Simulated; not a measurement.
# Ti3O: a trial structure relaxed

Aim: relax Ti3O from this start, structure reported for this formula (P-31c, No. 163), and see where it ends.

Method: DFT PBE, scalar-relativistic, plane waves, PAW.

### Step 1. The structure to begin with

It takes space group P-31c (No. 163, trigonal). The conventional cell has a = 5.150 Å, b = 5.150 Å, c = 9.560 Å, α = 90.00°, β = 90.00°, γ = 120.00°. Ti (site symmetry 1) is surrounded by 2 O at 2.13 Å. Around O (site symmetry 32) lie 6 Ti at 2.13 Å.

Structure file:

```
CELL_PARAMETERS angstrom
5.15000 0.00000 0.00000
-2.57500 4.46003 0.00000
0.00000 0.00000 9.56000
ATOMIC_POSITIONS crystal
Ti 0.33310 0.99990 0.11800
Ti 0.00010 0.33320 0.11800
Ti 0.66680 0.66690 0.11800
Ti 0.00010 0.66690 0.38200
Ti 0.66680 0.99990 0.38200
Ti 0.33310 0.33320 0.38200
Ti 0.66690 0.00010 0.88200
Ti 0.99990 0.66680 0.88200
Ti 0.33320 0.33310 0.88200
Ti 0.99990 0.33310 0.61800
Ti 0.33320 0.00010 0.61800
Ti 0.66690 0.66680 0.61800
O 0.66667 0.33333 0.25000
O 0.33333 0.66667 0.75000
O 0.00000 0.00000 0.25000
O 0.00000 0.00000 0.75000
```

### Step 2. A first look at the start

File input.yaml:

```yaml
crystal:
  lattice:
    - [5.1499996408, 0.0, 0.0]
    - [-2.5749998204, 4.4600305184, 0.0]
    - [0.0, 0.0, 9.56]
  atoms:
    - { symbol: Ti, position: [0.3331, 0.9999, 0.118], spin: 1.0 }
    - { symbol: Ti, position: [0.0001, 0.3332, 0.118], spin: 1.0 }
    - { symbol: Ti, position: [0.6668, 0.6669, 0.118], spin: 1.0 }
    - { symbol: Ti, position: [0.0001, 0.6669, 0.382], spin: 1.0 }
    - { symbol: Ti, position: [0.6668, 0.9999, 0.382], spin: 1.0 }
    - { symbol: Ti, position: [0.3331, 0.3332, 0.382], spin: 1.0 }
    - { symbol: Ti, position: [0.6669, 0.0001, 0.882], spin: 1.0 }
    - { symbol: Ti, position: [0.9999, 0.6668, 0.882], spin: 1.0 }
    - { symbol: Ti, position: [0.3332, 0.3331, 0.882], spin: 1.0 }
    - { symbol: Ti, position: [0.9999, 0.3331, 0.618], spin: 1.0 }
    - { symbol: Ti, position: [0.3332, 0.0001, 0.618], spin: 1.0 }
    - { symbol: Ti, position: [0.6669, 0.6668, 0.618], spin: 1.0 }
    - { symbol: O, position: [0.6666666667, 0.3333333333, 0.25] }
    - { symbol: O, position: [0.3333333333, 0.6666666667, 0.75] }
    - { symbol: O, position: [0.0, 0.0, 0.25] }
    - { symbol: O, position: [0.0, 0.0, 0.75] }
basis:
  ecutwfc: 420
kpoints:
  mp_grid: { grid: [6, 6, 2] }
hamiltonian:
  xc: pbe
scf:
  occupations: { method: gaussian, width: 0.1 }
  lower_state_search: "off"
output:
  forces: true
  stress: true
  eigenvalues: true
  populations: true
magnetization:
  spin_polarized: true
```

Command:

```console
$ dft run input.yaml --threads 1 --pin off --max-ram 2560MiB --backend cpu --events-out ev --progress --plain --runs-dir out
```

Log, shortened:

```text
[...]
SCF converged after 17 iterations
Magnetization: -0.0000 μB (84.0000 up, 84.0000 down)
Absolute magnetization: 0.0001 μB (∫|ρ↑−ρ↓|, with the PAW one-centre terms)
Spin contamination: 0.0000 ħ² per cell (⟨S²⟩ above its minimum at these occupations)
[...]
Free energy (F): -32278.178062 eV
[...]
E sigma→0 (E₀):  -32278.149330 eV
Entropy (-TS):   -0.057466 eV (-3.592 meV/atom)
Fermi energy:    14.215270 eV
[...]
--- Forces (eV/Å), atoms counted from 1 ---
  atom   1  Ti    -0.14645129     0.31594964    -0.01607815
  atom   2  Ti    -0.20039477    -0.28480535    -0.01607815
  atom   3  Ti     0.34684606    -0.03114428    -0.01607815
  atom   4  Ti    -0.34684606    -0.03114428     0.01607815
  atom   5  Ti     0.14645129     0.31594964     0.01607815
  atom   6  Ti     0.20039477    -0.28480535     0.01607815
  atom   7  Ti     0.14645129    -0.31594964     0.01607815
  atom   8  Ti     0.20039477     0.28480535     0.01607815
[...]
--- Stress (GPa, compression-positive) ---
       -0.587332       0.000000      -0.000000
       -0.000000      -0.587332       0.000000
       -0.000000       0.000000      -2.329304
  P = ⅓ Tr σ = -1.1680 GPa (-11.680 kbar)
--- Band table (eV; the first three rows and the last of 28) ---
[...]
--- Löwdin populations: 16 sites ---
  site symbol       q [e]    m [muB]
     0     Ti     11.6331    -0.0000
     1     Ti     11.6331    -0.0000
     2     Ti     11.6331    -0.0000
     3     Ti     11.6331    -0.0000
     4     Ti     11.6331    -0.0000
     5     Ti     11.6331    -0.0000
     6     Ti     11.6331    -0.0000
     7     Ti     11.6331    -0.0000
     8     Ti     11.6331    -0.0000
     9     Ti     11.6331    -0.0000
    10     Ti     11.6331    -0.0000
    11     Ti     11.6331    -0.0000
    12      O      6.6946    -0.0000
    13      O      6.6946    -0.0000
    14      O      6.6948     0.0000
    15      O      6.6948     0.0000
  spilling = 0.009667 (of n_electrons = 168.000000)
```

Run time: 64 s. Hardware: 1 thread of Intel Xeon Platinum 8488C (Sapphire Rapids), shared host; peak memory 0.9 GiB.

Site by site:

| atom | Löwdin electrons |
| --- | --- |
| Ti1 | 11.63 |
| Ti2 | 11.63 |
| Ti3 | 11.63 |
| Ti4 | 11.63 |
| Ti5 | 11.63 |
| Ti6 | 11.63 |
| Ti7 | 11.63 |
| Ti8 | 11.63 |
| Ti9 | 11.63 |
| Ti10 | 11.63 |
| Ti11 | 11.63 |
| Ti12 | 11.63 |
| O13 | 6.69 |
| O14 | 6.69 |
| O15 | 6.69 |
| O16 | 6.69 |

The Löwdin counts miss 1.63 of the 168 electrons, which the atomic orbitals do not span, so they are no charges.

Read-out: pressure -1.2 GPa, largest force 0.35 eV/Å, gap on this mesh none (metal). The gap decides the next run's mesh: 12×12×4 points.

### Step 3. Relaxing cell and atoms

File input.yaml:

```yaml
crystal:
  lattice:
    - [5.1499996408, 0.0, 0.0]
    - [-2.5749998204, 4.4600305184, 0.0]
    - [0.0, 0.0, 9.56]
  atoms:
    - { symbol: Ti, position: [0.3331, 0.9999, 0.118] }
    - { symbol: Ti, position: [0.0001, 0.3332, 0.118] }
    - { symbol: Ti, position: [0.6668, 0.6669, 0.118] }
    - { symbol: Ti, position: [0.0001, 0.6669, 0.382] }
    - { symbol: Ti, position: [0.6668, 0.9999, 0.382] }
    - { symbol: Ti, position: [0.3331, 0.3332, 0.382] }
    - { symbol: Ti, position: [0.6669, 0.0001, 0.882] }
    - { symbol: Ti, position: [0.9999, 0.6668, 0.882] }
    - { symbol: Ti, position: [0.3332, 0.3331, 0.882] }
    - { symbol: Ti, position: [0.9999, 0.3331, 0.618] }
    - { symbol: Ti, position: [0.3332, 0.0001, 0.618] }
    - { symbol: Ti, position: [0.6669, 0.6668, 0.618] }
    - { symbol: O, position: [0.6666666667, 0.3333333333, 0.25] }
    - { symbol: O, position: [0.3333333333, 0.6666666667, 0.75] }
    - { symbol: O, position: [0.0, 0.0, 0.25] }
    - { symbol: O, position: [0.0, 0.0, 0.75] }
basis:
  ecutwfc: 420
kpoints:
  mp_grid: { grid: [12, 12, 4] }
hamiltonian:
  xc: pbe
scf:
  occupations: { method: gaussian, width: 0.1 }
output:
  forces: true
  stress: true
  eigenvalues: true
relax:
  adjacent_minimum: "off"
  f_tol: 0.01
  max_steps: 80
  cell: { stress_tol: 0.05 }
```

Command:

```console
$ dft run input.yaml --threads 1 --pin off --max-ram 2560MiB --backend cpu --events-out ev --progress --plain --runs-dir out
```

Log:

```text
Warning: RAYON_NUM_THREADS=1 ignored (pool sized by the plan → 1); use --threads N
Engine: dft, x86_64-unknown-linux-gnu
Pseudopotentials: kind: paw
Pseudopotential: Ti, paw, valence charge 12, recommended cutoff 420 eV (normal), Ti.paw
Pseudopotential: O, paw, valence charge 6, recommended cutoff 420 eV (normal), O.paw
Functional definition: PBE
  parameter kappa = 0.804
  parameter beta = 0.06672455060314922
  exchange = pbe_x(kappa = kappa, mu = beta*pi^2/3)
  correlation = pbe_c(beta = beta)
Crystal: 16 atoms, lattice volume = 219.585 Å³
Basis set: ecut = 420 eV, 4273 PW (Γ), exchange–correlation on 72×72×128 points (8 copies of the dense FFT grid, shifted against one another)
Bands: 101, of which v1, the nominal top of the filled ones, is band 84 counted from 1 (83 counted from 0)
Symmetry: 12 space group operations
Space group: P-31c (ITA 163), of the structure as read, at distance tolerance 6.0e-5 Å
k-points: 69 of 576
Non-local potential: Ti, projectors of the file, l = 0: 3, l = 1: 2, l = 2: 3, l = 3: 1
Non-local potential: O, projectors of the file, l = 0: 2, l = 1: 2, l = 2: 1
PAW form: soft (Blöchl's): semilocal exchange-correlation on the pseudo side does not see the compensation charge
PAW one-centre angular grid: Ti, 590 points (default); XC on 64 Gauss nodes
PAW one-centre angular grid: O, 110 points (default); XC on 64 Gauss nodes
Initial density: superposition of atomic densities (neutral atoms: chi_scale 0, normalization atom), corrected by the library's trained network
Initial wavefunctions: pseudopotential atomic-orbital guess
Functional: x = pbe(κ = 0.804, μ = 0.2195149727645171), c = pbe(β = 0.06672455060314922)
SCF iter   1: F=—  HF=-32278.196009 eV  |F-HF|=—  |Δ(HF+E_count)|=         —  Δρ=7.07e-3  dr2=1.05e-1  ethr=1.77e-3  ⟨swp⟩=6.6  Hψ=27590  notcnv=0
preconditioner: auto → Kerker (q_TF=auto, 2.609 Å⁻¹)  [metal: Δε(μ)=0.006 eV  Ē_g=6.465 eV  σ=0.100 eV  W_gap=0.03  n_scr=66 (ndim 8)  ℏωp=21.3 eV  f_vac=0.000  D(μ)=9.25/eV (n_scr^D=68)]
SCF iter   2: F=—  HF=-32278.180509 eV  |F-HF|=—  |Δ(HF+E_count)|=   1.55e-2  Δρ=3.32e-3  dr2=2.85e-2  ethr=6.24e-5  ⟨swp⟩=2.0  Hψ=9884  notcnv=0
SCF iter   3: F=—  HF=-32278.176401 eV  |F-HF|=—  |Δ(HF+E_count)|=   4.11e-3  Δρ=1.04e-3  dr2=4.59e-3  ethr=1.70e-5  ⟨swp⟩=2.0  Hψ=7816  notcnv=0
SCF iter   4: F=—  HF=-32278.175435 eV  |F-HF|=—  |Δ(HF+E_count)|=   9.66e-4  Δρ=2.47e-4  dr2=2.16e-4  ethr=2.73e-6  ⟨swp⟩=2.0  Hψ=8657  notcnv=0
SCF iter   5: F=—  HF=-32278.175393 eV  |F-HF|=—  |Δ(HF+E_count)|=   4.15e-5  Δρ=7.80e-5  dr2=1.41e-5  ethr=1.28e-7  ⟨swp⟩=2.0  Hψ=8478  notcnv=0
SCF iter   6: F=—  HF=-32278.175020 eV  |F-HF|=—  |Δ(HF+E_count)|=   3.73e-4  Δρ=1.98e-5  dr2=8.77e-7  ethr=8.37e-9  ⟨swp⟩=3.0  Hψ=11772  notcnv=0
SCF iter   7: F=-32278.175020 eV  HF=-32278.175020 eV  |F-HF|=3.41e-8  |Δ(HF+E_count)|=   1.25e-7  Δρ=5.57e-6  dr2=7.13e-8  ethr=5.95e-11  ⟨swp⟩=11.2  Hψ=27634  notcnv=0
SCF 1 converged in 7 iterations: F = -32278.175020 eV  dr2 = 7.13e-8
relax step   1: F+E_penalty+E_count = -32278.17502031 eV  Δ(F+E_penalty+E_count) = +0.000e0 eV  max|allowed force component| = 3.694e-1 eV/Å  Δτ_max = 0.0000 Å  P = -1.238 GPa  Ω = 219.585 Å³  (7 SCF iters, dr2 threshold 1.00e-7 eV, accepted)
[... from here on, the SCF cycles and remarks between the steps are left out ...]
relax step   2: F+E_penalty+E_count = -32278.15717036 eV  Δ(F+E_penalty+E_count) = +1.785e-2 eV  max|allowed force component| = 2.859e-1 eV/Å  Δτ_max = 0.0598 Å  P = -0.989 GPa  Ω = 221.184 Å³  energy of the carried Pulay correction = -2.339e-3 eV  (7 SCF iters, dr2 threshold 1.60e-6 eV, rejected (line search))
relax step   3: F+E_penalty+E_count = -32278.24716315 eV  Δ(F+E_penalty+E_count) = -7.214e-2 eV  max|allowed force component| = 3.214e-2 eV/Å  Δτ_max = 0.0296 Å  P = -0.146 GPa  Ω = 218.986 Å³  energy of the carried Pulay correction = +8.815e-4 eV  (10 SCF iters, accepted)
relax step   4: F+E_penalty+E_count = -32278.24806323 eV  Δ(F+E_penalty+E_count) = -9.001e-4 eV  max|allowed force component| = 1.116e-2 eV/Å  Δτ_max = 0.0016 Å  P = +0.036 GPa  Ω = 218.752 Å³  energy of the carried Pulay correction = +1.226e-3 eV  (6 SCF iters, dr2 threshold 1.86e-7 eV, accepted)
relax step   5: F+E_penalty+E_count = -32278.24800536 eV  Δ(F+E_penalty+E_count) = +5.787e-5 eV  max|allowed force component| = 1.823e-3 eV/Å  Δτ_max = 0.0009 Å  P = -0.019 GPa  Ω = 218.839 Å³  energy of the carried Pulay correction = +1.098e-3 eV  (6 SCF iters, dr2 threshold 7.79e-9 eV, accepted)
relax step   6: F+E_penalty+E_count = -32278.24702814 eV  Δ(F+E_penalty+E_count) = +9.772e-4 eV  max|allowed force component| = 1.842e-3 eV/Å  Δτ_max = 0.0000 Å  P = -0.027 GPa  Ω = 218.839 Å³  stress off target by 5.75e-2 GPa  SCF on the basis re-selected at this cell (its energy is not comparable with the rows above)  (8 SCF iters)
relax step   7: F+E_penalty+E_count = -32278.24708119 eV  Δ(F+E_penalty+E_count) = -5.304e-5 eV  max|allowed force component| = 7.208e-4 eV/Å  Δτ_max = 0.0001 Å  P = -0.001 GPa  Ω = 218.808 Å³  energy of the carried Pulay correction = +4.484e-5 eV  (6 SCF iters, dr2 threshold 8.27e-9 eV, accepted)
relax step   8: F+E_penalty+E_count = -32278.24704687 eV  Δ(F+E_penalty+E_count) = +3.432e-5 eV  max|allowed force component| = 7.240e-4 eV/Å  Δτ_max = 0.0000 Å  P = -0.001 GPa  Ω = 218.808 Å³  stress off target by 5.43e-3 GPa  SCF on the basis re-selected at this cell (its energy is not comparable with the rows above)  (8 SCF iters)
basis re-selected at this cell: Δ(F+E_penalty+E_count) = +3.432e-5 eV, ΔP = -0.000 GPa vs the last step (what re-selecting the basis moved, of the pressure what is left beyond the Pulay correction that the steps carried, after the strain that the cell walked since its last selection, with what the two solves' SCF thresholds leave and, on support functions, any second-order correction that the steps lacked; it is no measure of the basis error at this ecutwfc). This SCF's stress stands 5.43e-3 GPa from its target on what of the cell is left free (relax.cell.stress_tol is 5.00e-2 GPa) and its largest allowed force component is 7.24e-4 eV/Å (relax.f_tol is 1.00e-2 eV/Å): within both
SCF converged after 8 iterations
Free energy (F): -32278.247047 eV
Harris-Foulkes:  -32278.247047 eV  (|F-HF|=1.09e-11)
Internal energy: -32278.200708 eV  (E = F + TS)
E sigma→0 (E₀):  -32278.223878 eV
Entropy (-TS):   -0.046339 eV (-2.896 meV/atom)
Fermi energy:    14.251712 eV
--- Per-component energies (eV) ---
  E_band       = -1744.832222
  E_kinetic    = 3979.531745
  E_local      = -10695.241003  (includes V_loc(G=0)·N_el)
  E_nonlocal   = 282.815379
  E_hartree    = 4363.268230
  E_xc         = -1471.210544
  E_vxc        = -1849.206320  (∫ρ·V_xc dr)
  E_paw        = -13201.429638  (= ΣΔE_a)
  E_vpaw       = -2189.279370  (= ΣTr[D̂ρ^β])
  E_aug_tail   = 0.010887  (compensation charges beyond the density's cutoff)
  E_ewald      = -15535.945764
  E_smearing   = -0.046339  (= −TS)
  E_closure    = 0.000000  (closes the sum)
  Σ components = -32278.247047   (vs F -32278.247047, Δ=0.00e0)
--- Forces (eV/Å), atoms counted from 1 ---
  atom   1  Ti    -0.00032936     0.00015028     0.00072405
  atom   2  Ti     0.00003453    -0.00036038     0.00072405
  atom   3  Ti     0.00029483     0.00021010     0.00072405
  atom   4  Ti    -0.00029483     0.00021010    -0.00072405
  atom   5  Ti     0.00032936     0.00015028    -0.00072405
  atom   6  Ti    -0.00003453    -0.00036038    -0.00072405
  atom   7  Ti     0.00032936    -0.00015028    -0.00072405
  atom   8  Ti    -0.00003453     0.00036038    -0.00072405
  atom   9  Ti    -0.00029483    -0.00021010    -0.00072405
  atom  10  Ti     0.00029483    -0.00021010     0.00072405
  atom  11  Ti    -0.00032936    -0.00015028     0.00072405
  atom  12  Ti     0.00003453     0.00036038     0.00072405
  atom  13  O      0.00000000    -0.00000000     0.00000000
  atom  14  O     -0.00000000     0.00000000     0.00000000
  atom  15  O      0.00000000    -0.00000000     0.00000000
  atom  16  O      0.00000000     0.00000000     0.00000000
  max |Σ_I F_I| component: 2.78e-17 eV/Å
--- Stress (GPa, compression-positive) ---
       -0.004820       0.000000       0.000000
        0.000000      -0.004820       0.000000
        0.000000       0.000000       0.005430
  P = ⅓ Tr σ = -0.0014 GPa (-0.014 kbar)
--- Band table (eV; the first three rows and the last of 69) ---
  k-point 0: bands = ["-42.7276", "-42.6863", "-42.6440", "-42.6021", "-42.5948", "-42.5948", "-42.5923", "-42.5923", "-42.5909", "-42.5909", "-42.5884", "-42.5884", "-19.4058", "-19.2153", "-19.1885", "-19.1885", "-19.1801", "-19.1340", "-19.1340", "-19.1034", "-19.0958", "-19.0546", "-19.0360", "-19.0360", "-19.0224", "-18.9974", "-18.9974", "-18.9166", "-18.9166", "-18.9119", "-18.9083", "-18.8659", "-18.8570", "-18.8570", "-18.8259", "-18.7784", "-18.7784", "-18.7577", "-18.7577", "-18.6936", "-18.6936", "-18.6802", "-18.6802", "-18.6492", "-18.6492", "-18.6428", "-18.6305", "-18.6305", "-6.5466", "-6.5078", "-6.2431", "-6.2377", "6.6252", "6.9046", "6.9046", "6.9361", "6.9361", "6.9542", "7.5453", "7.5850", "7.7066", "7.7066", "7.7194", "7.7194", "9.6780", "11.5634", "11.7024", "12.6274", "12.7039", "12.7749", "12.9816", "12.9816", "13.0656", "13.1518", "13.1518", "13.4403", "13.5143", "13.6547", "13.6547", "13.6674", "13.6674", "13.8010", "14.1208", "14.1208", "14.2954", "14.2954", "14.6510", "14.6510", "14.9174", "14.9747", "15.1029", "15.1029", "15.5501", "15.5501", "15.6187", "15.6187", "15.8889", "15.9364", "15.9364", "15.9482", "16.0787"]
[... 3 lines left out ...]
--- Relaxed structure (6 steps of the walk, 5 accepted, 2 SCFs on fresh bases) ---
  F+E_penalty+E_count = -32278.24704687 eV   max|allowed force component| = 7.240e-4 eV/Å   (the final SCF, on the basis selected at the relaxed cell)
  cell:  # Å, volume = 218.8085 Å³
    - [5.157113035108164, 0.0, -5.480145918703143e-35]
    - [-2.578556517554082, 4.466190898591539, 2.740072959351572e-35]
    - [-1.0172854104266161e-34, 0.0, 9.499925034706203]
  atoms:
    - { symbol: Ti, position: [0.333837983559436, 1.005842061044298, 0.1177401277434681] }
    - { symbol: Ti, position: [-0.005842061044297769, 0.32799592251513815, 0.1177401277434681] }
    - { symbol: Ti, position: [0.6720040774848619, 0.6661620164405643, 0.1177401277434681] }
    - { symbol: Ti, position: [-0.005842061044297742, 0.6661620164405643, 0.38225987225653196] }
    - { symbol: Ti, position: [0.6720040774848619, 1.005842061044298, 0.38225987225653196] }
    - { symbol: Ti, position: [0.33383798355943595, 0.32799592251513815, 0.38225987225653196] }
    - { symbol: Ti, position: [0.6661620164405643, -0.0058420610442977815, 0.882259872256532] }
    - { symbol: Ti, position: [1.005842061044298, 0.6720040774848619, 0.882259872256532] }
    - { symbol: Ti, position: [0.3279959225151382, 0.333837983559436, 0.882259872256532] }
    - { symbol: Ti, position: [1.005842061044298, 0.333837983559436, 0.6177401277434682] }
    - { symbol: Ti, position: [0.32799592251513815, -0.0058420610442977815, 0.6177401277434682] }
    - { symbol: Ti, position: [0.6661620164405642, 0.6720040774848619, 0.6177401277434682] }
    - { symbol: O, position: [0.666666666666667, 0.33333333333333337, 0.25] }
    - { symbol: O, position: [0.3333333333333333, 0.6666666666666669, 0.7500000000000001] }
    - { symbol: O, position: [2.5993103051268502e-20, 5.165726124570823e-20, 0.25] }
    - { symbol: O, position: [2.5993103051268472e-20, 5.1657261245708154e-20, 0.7500000000000001] }
```

It took 11 min on 1 thread of Intel Xeon Platinum 8488C (Sapphire Rapids), shared host; peak memory 1.3 GiB.

Step by step:

```csv
step,energy from step 1 (eV/cell),largest force component (eV/Å),pressure (GPa),volume (Å³)
1,0.0000,0.3694,-1.24,219.59
2,0.0179,0.2859,-0.99,221.18
3,-0.0721,0.0321,-0.15,218.99
4,-0.0730,0.0112,0.04,218.75
5,-0.0730,0.0018,-0.02,218.84
6,-0.0720,0.0018,-0.03,218.84
7,-0.0721,0.0007,0.00,218.81
8,-0.0720,0.0007,0.00,218.81
```

Step 1 is the start. Steps 6, 8 each repeat the geometry before them on a plane-wave basis chosen anew, so the energy can jump there without any move. Step 2 was tried and not accepted.

|  | before | after | change |
| --- | --- | --- | --- |
| a (Å) | 5.150 | 5.157 | +0.1 % |
| b (Å) | 5.150 | 5.157 | +0.1 % |
| c (Å) | 9.560 | 9.500 | -0.6 % |
| volume (Å³/atom) | 13.72 | 13.68 | -0.4 % |
| shortest distance (Å) | 2.130 | 2.116 | -0.6 % |
| space group (0.01 Å) | P-31c | P-31c | same |

Forces and stress were held to the start's 12 operations: a distortion of lower symmetry was not tested.

### Step 4. Results

Formation energies count from the elements, computed with the same settings in runs not shown here.

| quantity | value |
| --- | --- |
| cell | a = 5.157 Å, b = 5.157 Å, c = 9.500 Å, α = 90.00°, β = 90.00°, γ = 120.00° |
| space group | P-31c (No. 163) |
| volume | 13.68 Å³/atom |
| gap on the mesh | none (metal) |
| formation energy from the elements | -1.397 eV/atom |

The space group stayed P-31c, and from the first guess the volume went from 13.72 to 13.68 Å³/atom. With -1.40 eV/atom it lies under the elements, which doesn't yet make it stable against other compounds of them. A spin-polarised run here lost its starting moments, which speaks against magnetism, though one start doesn't rule it out.
